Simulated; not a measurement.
Al5C3N: consecutive steps of a trajectory

Computed with DFT PBE, scalar-relativistic, plane waves, PAW. Settings: plane waves to 420 eV, k-mesh 6×6×1 (shifted by 0.5, 0.5, 0.0 steps), Fermi–Dirac smearing 0.039 eV. The mesh is coarse. No spin polarisation.

18 atoms, starting at 1.00 times the perfect crystal's volume (space group P6_3mc); Langevin thermostat at 450 K (friction 0.02 fs⁻¹), fixed cell; 300 steps of 2 fs. The run is short and not equilibrated.

Positions in Å, velocities in 0.01 Å/fs, forces in eV/Å; dE is the potential energy from the first frame shown.

```xyz
18
Lattice="3.3087 0.0000 0.0000 -1.6544 2.8655 0.0000 0.0000 0.0000 21.8377" Properties=species:S:1:pos:R:3:v100:R:3:forces:R:3 pbc="T T T" time_fs=200.00 dE_eV=0.0000 T_K=411
Al    0.2500    0.2120   14.2590   -0.0952   -0.2288    0.0414    0.1983   -0.2024    1.0741
Al    0.1237    1.8043    0.9871    0.3322   -0.2035    0.6104   -0.2401    0.7420    0.0333
Al   -0.0952    2.0842    5.7034    0.2179   -0.1209    0.4084    0.7773   -0.9241   -0.9451
Al    1.8402    0.9791   20.8608   -0.0313   -0.2511   -0.4869   -0.4122    0.0416   -0.2944
Al    1.8019    1.0620   11.6980    0.3414    0.7529   -0.0332    0.2527    0.7907    1.2226
Al    0.3251    0.1456   18.5111   -0.0817    0.4086   -0.1040   -1.2781    0.8976    0.6406
Al   -0.0888   -0.0415    3.3923    0.1588   -0.1163    0.0083    1.0232    0.1690    0.7985
Al    0.0769    2.2186    9.7782   -0.5463   -0.1727   -1.1894    0.3831   -1.0976   -1.9891
Al    1.9174    1.2068   16.6016   -0.2518    0.0760   -0.5454   -1.2774   -0.2767    0.3249
Al   -0.0145    0.0644    7.4825    0.1085   -0.5841   -0.1840   -0.9143    1.3524   -0.1505
C    -0.0698    0.1346    5.3209    0.5225   -0.1308    0.9136   -0.3408    0.2764    1.0301
C    -0.0516    2.0436    7.8648    0.5821   -0.0671    0.5564    0.7804   -0.8385    0.6768
C     0.1874    0.2441   16.3338    0.5718    0.5247   -0.5794    1.5302   -0.2074   -1.0532
C     0.1627    0.1900   10.6953   -0.2604    0.4579   -0.1296   -0.6305    0.2260    1.6184
C     1.8947    1.1554   19.0040   -0.0255   -0.1552   -0.0748    0.9082   -0.6706   -1.5527
C     0.0438    0.0129    0.0372    0.3003   -0.6492    0.2276    0.6538   -0.5920    0.5436
N     0.0520    1.8264    2.8371   -0.1982   -0.2917    0.3682   -0.8606    0.2059   -1.0004
N     1.9440    1.1369   13.6288    0.9315    0.4004    0.2739   -0.5531    0.1077   -0.9776
18
Lattice="3.3087 0.0000 0.0000 -1.6544 2.8655 0.0000 0.0000 0.0000 21.8377" Properties=species:S:1:pos:R:3:v100:R:3:forces:R:3 pbc="T T T" time_fs=202.00 dE_eV=-0.1237 T_K=473
Al    0.2496    0.2075   14.2600    0.0586   -0.2121    0.0587    0.3340   -0.1328    0.9835
Al    0.1298    1.8012    0.9977    0.2757   -0.1035    0.4315   -0.2761    0.6582   -0.2938
Al   -0.0887    2.0820    5.7108    0.4271   -0.1096    0.3330    0.8779   -0.9874   -0.9348
Al    1.8396    0.9730   20.8509   -0.0243   -0.3665   -0.4900   -0.3308    0.0200    0.0363
Al    1.8087    1.0793   11.6962    0.3338    0.9676   -0.1517    0.2020    0.6867    1.1106
Al    0.3234    0.1550   18.5107   -0.0807    0.5243    0.0556   -1.2903    0.6731    0.5297
Al   -0.0846   -0.0433    3.3932    0.2517   -0.0689    0.0896    0.9834    0.1169    1.0510
Al    0.0678    2.2148    9.7538   -0.3651   -0.2085   -1.2266    0.3895   -0.9176   -1.2497
Al    1.9098    1.2078   16.5913   -0.5007    0.0356   -0.4812   -0.8816   -0.2033    0.2946
Al   -0.0136    0.0537    7.4772   -0.0032   -0.4828   -0.3398   -0.6691    1.4029   -0.0286
C    -0.0585    0.1314    5.3416    0.5984   -0.1911    1.1306   -0.4661    0.2883    0.6412
C    -0.0383    2.0374    7.8741    0.7239   -0.5486    0.3368    0.4958   -0.8673    0.1993
C     0.2026    0.2534   16.3223    0.9203    0.3960   -0.5528    1.1211   -0.2793   -0.8492
C     0.1572    0.2016   10.6948   -0.2748    0.6982    0.0719   -0.5155    0.1422    1.5240
C     1.8958    1.1521   18.9993    0.1435   -0.1652   -0.4023    0.9259   -0.4790   -1.5858
C     0.0507   -0.0006    0.0440    0.3840   -0.6936    0.4498    0.5918   -0.4766    0.5000
N     0.0497    1.8205    2.8414   -0.0193   -0.2975    0.0693   -0.7939    0.2709   -0.8623
N     1.9612    1.1439   13.6346    0.7763    0.2974    0.3022   -0.6980    0.0840   -1.0661
18
Lattice="3.3087 0.0000 0.0000 -1.6544 2.8655 0.0000 0.0000 0.0000 21.8377" Properties=species:S:1:pos:R:3:v100:R:3:forces:R:3 pbc="T T T" time_fs=204.00 dE_eV=-0.2373 T_K=491
Al    0.2504    0.2015   14.2621    0.0255   -0.3906    0.1481    0.4206   -0.0555    0.8380
Al    0.1350    1.7985    1.0042    0.2399   -0.1772    0.2126   -0.2948    0.5933   -0.5691
Al   -0.0791    2.0796    5.7154    0.5361   -0.1310    0.1375    0.9047   -1.0570   -0.8486
Al    1.8404    0.9634   20.8413    0.1005   -0.5945   -0.4617   -0.2574    0.0253    0.2520
Al    1.8177    1.0977   11.6929    0.5609    0.8741   -0.1866    0.1226    0.5887    1.0440
Al    0.3211    0.1652   18.5130   -0.1479    0.4860    0.1691   -1.2486    0.4265    0.3370
Al   -0.0791   -0.0452    3.3956    0.3039   -0.1228    0.1600    0.9368    0.0719    1.1952
Al    0.0606    2.2087    9.7289   -0.3528   -0.3963   -1.2362    0.3678   -0.7187   -0.3680
Al    1.9009    1.2095   16.5827   -0.3659    0.1294   -0.3881   -0.3800   -0.1823    0.2406
Al   -0.0154    0.0432    7.4725   -0.1635   -0.5688   -0.1300   -0.2912    1.4223    0.1145
C    -0.0467    0.1266    5.3647    0.5813   -0.2805    1.1379   -0.5488    0.3187    0.1643
C    -0.0222    2.0288    7.8796    0.8578   -0.3132    0.1759    0.1168   -0.8730   -0.3155
C     0.2209    0.2592   16.3104    0.8698    0.1841   -0.6133    0.6040   -0.2949   -0.6065
C     0.1517    0.2156   10.7010   -0.2711    0.6928    0.5377   -0.3632    0.0255    1.2915
C     1.9016    1.1467   18.9891    0.4340   -0.3567   -0.6012    0.8869   -0.2775   -1.4367
C     0.0600   -0.0135    0.0539    0.5335   -0.5826    0.5361    0.5294   -0.3977    0.3969
N     0.0494    1.8150    2.8399   -0.0119   -0.2506   -0.1969   -0.7255    0.3241   -0.6146
N     1.9736    1.1490   13.6387    0.4651    0.2093    0.1109   -0.7800    0.0603   -1.1149
18
Lattice="3.3087 0.0000 0.0000 -1.6544 2.8655 0.0000 0.0000 0.0000 21.8377" Properties=species:S:1:pos:R:3:v100:R:3:forces:R:3 pbc="T T T" time_fs=206.00 dE_eV=-0.3121 T_K=487
Al    0.2519    0.1951   14.2663    0.1191   -0.2502    0.2607    0.4536    0.0361    0.5861
Al    0.1401    1.7950    1.0078    0.2738   -0.1754    0.1371   -0.2926    0.5529   -0.8133
Al   -0.0686    2.0762    5.7181    0.5196   -0.2102    0.1308    0.8868   -1.0831   -0.7454
Al    1.8429    0.9534   20.8320    0.1520   -0.3980   -0.4659   -0.1895    0.0368    0.4110
Al    1.8279    1.1147   11.6896    0.4545    0.8200   -0.1469    0.0254    0.5117    0.9848
Al    0.3175    0.1760   18.5156   -0.2092    0.5844    0.0795   -1.1263    0.1957    0.1248
Al   -0.0719   -0.0453    3.4003    0.4115    0.1138    0.3061    0.8713    0.0337    1.2057
Al    0.0542    2.1998    9.7036   -0.2832   -0.4859   -1.2569    0.3362   -0.5214    0.5915
Al    1.8937    1.2118   16.5745   -0.3398    0.1025   -0.4321    0.0721   -0.1694    0.1814
Al   -0.0175    0.0327    7.4710   -0.0343   -0.4768   -0.0108    0.1133    1.4795    0.1928
C    -0.0356    0.1230    5.3851    0.5231   -0.0783    0.8656   -0.5917    0.3212   -0.2537
C    -0.0052    2.0216    7.8813    0.8087   -0.4074   -0.0522   -0.2698   -0.9249   -0.8090
C     0.2378    0.2629   16.2953    0.7833    0.1906   -0.8795    0.1357   -0.3007   -0.3125
C     0.1476    0.2315   10.7114   -0.1228    0.8885    0.4730   -0.2059   -0.1099    0.9707
C     1.9110    1.1419   18.9759    0.4919   -0.1104   -0.7085    0.7694   -0.0966   -1.2218
C     0.0731   -0.0257    0.0653    0.7697   -0.6340    0.5835    0.4549   -0.3380    0.2374
N     0.0494    1.8126    2.8329    0.0196    0.0152   -0.4787   -0.6456    0.3558   -0.2677
N     1.9815    1.1541   13.6374    0.3221    0.3000   -0.2402   -0.7973    0.0207   -1.0628
18
Lattice="3.3087 0.0000 0.0000 -1.6544 2.8655 0.0000 0.0000 0.0000 21.8377" Properties=species:S:1:pos:R:3:v100:R:3:forces:R:3 pbc="T T T" time_fs=208.00 dE_eV=-0.3516 T_K=529
Al    0.2550    0.1914   14.2719    0.1959   -0.1098    0.2831    0.4468    0.1126    0.2278
Al    0.1466    1.7928    1.0099    0.3761   -0.0457    0.0677   -0.2997    0.4938   -0.9694
Al   -0.0580    2.0731    5.7207    0.5329   -0.0991    0.1290    0.8100   -1.0899   -0.6600
Al    1.8436    0.9472   20.8237   -0.0777   -0.2302   -0.3553   -0.1089    0.0346    0.5026
Al    1.8375    1.1324   11.6889    0.5039    0.9448    0.0797   -0.0702    0.4431    0.8505
Al    0.3109    0.1901   18.5180   -0.4408    0.8198    0.1588   -0.9000   -0.0654   -0.0965
Al   -0.0643   -0.0432    3.4085    0.3419    0.0977    0.5153    0.7798   -0.0007    1.1217
Al    0.0490    2.1906    9.6798   -0.2417   -0.4265   -1.0869    0.3023   -0.3467    1.4960
Al    1.8888    1.2159   16.5657   -0.1388    0.3042   -0.4450    0.4751   -0.1601    0.1299
Al   -0.0188    0.0242    7.4707   -0.0870   -0.3720   -0.0182    0.4847    1.5005    0.2386
C    -0.0276    0.1206    5.4019    0.2823   -0.1641    0.7922   -0.5640    0.3110   -0.5801
C     0.0112    2.0114    7.8790    0.8077   -0.6206   -0.2105   -0.6194   -0.9346   -1.2222
C     0.2550    0.2665   16.2768    0.8928    0.1605   -0.9436   -0.2920   -0.2952    0.0217
C     0.1451    0.2494   10.7210   -0.1184    0.8925    0.4584   -0.0647   -0.2379    0.6617
C     1.9226    1.1381   18.9591    0.6535   -0.2530   -0.9450    0.5562    0.1043   -0.9375
C     0.0877   -0.0412    0.0777    0.6899   -0.9052    0.6397    0.3737   -0.2305    0.0372
N     0.0457    1.8144    2.8260   -0.3835    0.1592   -0.1932   -0.5378    0.3686    0.0573
N     1.9870    1.1594   13.6294    0.2318    0.2225   -0.5473   -0.7719   -0.0075   -0.8792
18
Lattice="3.3087 0.0000 0.0000 -1.6544 2.8655 0.0000 0.0000 0.0000 21.8377" Properties=species:S:1:pos:R:3:v100:R:3:forces:R:3 pbc="T T T" time_fs=210.00 dE_eV=-0.3502 T_K=536
Al    0.2598    0.1879   14.2783    0.2845   -0.2371    0.3380    0.4015    0.1949   -0.2177
Al    0.1546    1.7917    1.0101    0.4231   -0.0680   -0.0467   -0.3249    0.4128   -0.9632
Al   -0.0455    2.0712    5.7236    0.7097   -0.0873    0.1671    0.6342   -1.1251   -0.5848
Al    1.8424    0.9449   20.8173   -0.0324    0.0071   -0.2827   -0.0215    0.0134    0.5345
Al    1.8468    1.1514   11.6905    0.4245    0.9568    0.0710   -0.1677    0.3778    0.6666
Al    0.3031    0.2048   18.5201   -0.3310    0.6369    0.0383   -0.5797   -0.3897   -0.3098
Al   -0.0574   -0.0408    3.4211    0.3428    0.1423    0.7327    0.6671   -0.0168    0.9641
Al    0.0417    2.1850    9.6593   -0.4887   -0.1301   -0.9404    0.2866   -0.2125    2.2489
Al    1.8873    1.2225   16.5563   -0.0025    0.3586   -0.4980    0.7534   -0.1966    0.0831
Al   -0.0195    0.0195    7.4701    0.0360   -0.1094   -0.0397    0.8226    1.4529    0.2896
C    -0.0225    0.1170    5.4171    0.2388   -0.1924    0.7078   -0.4380    0.3374   -0.8492
C     0.0278    1.9981    7.8743    0.8186   -0.7026   -0.2772   -0.9296   -0.8756   -1.5224
C     0.2696    0.2697   16.2563    0.5519    0.1682   -1.0695   -0.5969   -0.2536    0.3963
C     0.1435    0.2670   10.7299   -0.0318    0.8558    0.4159    0.0481   -0.3336    0.3943
C     1.9362    1.1303   18.9412    0.6805   -0.5039   -0.8193    0.2511    0.3798   -0.6249
C     0.1030   -0.0607    0.0915    0.8338   -1.0336    0.7315    0.2953   -0.0763   -0.1905
N     0.0356    1.8197    2.8220   -0.6191    0.3736   -0.1831   -0.3957    0.3519    0.2877
N     1.9898    1.1648   13.6178    0.0464    0.3161   -0.5917   -0.7059   -0.0413   -0.6028
18
Lattice="3.3087 0.0000 0.0000 -1.6544 2.8655 0.0000 0.0000 0.0000 21.8377" Properties=species:S:1:pos:R:3:v100:R:3:forces:R:3 pbc="T T T" time_fs=212.00 dE_eV=-0.3100 T_K=520
Al    0.2664    0.1832   14.2863    0.3693   -0.2357    0.4449    0.3304    0.2874   -0.7250
Al    0.1623    1.7907    1.0077    0.3499   -0.0309   -0.1914   -0.3349    0.3531   -0.8218
Al   -0.0326    2.0700    5.7269    0.5786   -0.0349    0.1662    0.4279   -1.1505   -0.5363
Al    1.8412    0.9442   20.8126   -0.0930   -0.0839   -0.1941    0.0538   -0.0076    0.5373
Al    1.8550    1.1729   11.6930    0.3903    1.1896    0.1760   -0.2623    0.3073    0.4640
Al    0.2953    0.2163   18.5211   -0.4394    0.4991    0.0519   -0.1928   -0.7004   -0.4827
Al   -0.0499   -0.0373    3.4372    0.4112    0.2068    0.8756    0.5443   -0.0074    0.7179
Al    0.0324    2.1824    9.6416   -0.4428   -0.1253   -0.8045    0.2836   -0.1138    2.7915
Al    1.8857    1.2279   16.5465   -0.1443    0.1787   -0.4784    0.9387   -0.2055    0.0625
Al   -0.0178    0.0184    7.4704    0.1405   -0.0014    0.0647    1.0451    1.3355    0.3060
C    -0.0183    0.1147    5.4300    0.1891   -0.0423    0.5647   -0.2733    0.3603   -1.0428
C     0.0422    1.9832    7.8657    0.6092   -0.7754   -0.5950   -1.1296   -0.7411   -1.6157
C     0.2790    0.2736   16.2375    0.3707    0.2257   -0.7823   -0.7928   -0.2478    0.7639
C     0.1415    0.2841   10.7382   -0.1575    0.8527    0.3902    0.1432   -0.4004    0.1583
C     1.9501    1.1204   18.9248    0.6799   -0.4629   -0.7947   -0.1282    0.6595   -0.3465
C     0.1206   -0.0777    0.1058    0.9131   -0.6542    0.6772    0.2105    0.0529   -0.4428
N     0.0235    1.8289    2.8184   -0.5729    0.5433   -0.1650   -0.2412    0.3024    0.4754
N     1.9916    1.1705   13.6045    0.1407    0.2555   -0.7213   -0.6221   -0.0838   -0.2634
```

Question: What is the next frame? The thermostat's random kicks make it one of many possible.

Answer:
```xyz
18
Lattice="3.3087 0.0000 0.0000 -1.6544 2.8655 0.0000 0.0000 0.0000 21.8377" Properties=species:S:1:pos:R:3:v100:R:3:forces:R:3 pbc="T T T" time_fs=214.00 dE_eV=-0.2573 T_K=407
Al    0.2744    0.1794   14.2930    0.4297   -0.1358    0.2137    0.2581    0.3618   -1.1573
Al    0.1693    1.7914    1.0030    0.3466    0.0968   -0.2657   -0.3234    0.3125   -0.5832
Al   -0.0226    2.0676    5.7298    0.4124   -0.2109    0.1214    0.2564   -1.1502   -0.5262
Al    1.8396    0.9437   20.8086   -0.0615    0.0399   -0.2028    0.1127   -0.0167    0.5026
Al    1.8626    1.1945   11.6959    0.3686    0.9720    0.1014   -0.3635    0.2390    0.2624
Al    0.2866    0.2269   18.5200   -0.4085    0.5531   -0.1631    0.2169   -0.9738   -0.6059
Al   -0.0423   -0.0329    3.4541    0.3459    0.2300    0.8060    0.4379    0.0205    0.4574
Al    0.0242    2.1786    9.6289   -0.3721   -0.2443   -0.4625    0.2858   -0.0499    2.9618
Al    1.8839    1.2318   16.5362   -0.0361    0.2121   -0.5538    1.0772   -0.1990    0.0965
Al   -0.0141    0.0180    7.4725    0.2347   -0.0387    0.1466    1.1364    1.1638    0.2426
C    -0.0160    0.1127    5.4406    0.0489   -0.1536    0.4825   -0.1177    0.3646   -1.1779
C     0.0529    1.9665    7.8502    0.4559   -0.8730   -0.9316   -1.2221   -0.5290   -1.3212
C     0.2852    0.2769   16.2247    0.2310    0.0957   -0.4844   -0.9352   -0.2516    0.9937
C     0.1371    0.3002   10.7447   -0.2758    0.7529    0.2441    0.2462   -0.4607   -0.0306
C     1.9613    1.1134   18.9100    0.4068   -0.2186   -0.6739   -0.5295    0.9042   -0.1070
C     0.1397   -0.0890    0.1163    0.9913   -0.4709    0.3533    0.1175    0.1449   -0.6649
N     0.0140    1.8405    2.8165   -0.3707    0.6084   -0.0192   -0.1077    0.2318    0.5656
N     1.9937    1.1757   13.5904    0.0778    0.2571   -0.6606   -0.5458   -0.1124    0.0916
```

Cost: 1 run of about 59 core-minutes (earlier runs that led there not counted), on Arm Neoverse V1 (shared hosts).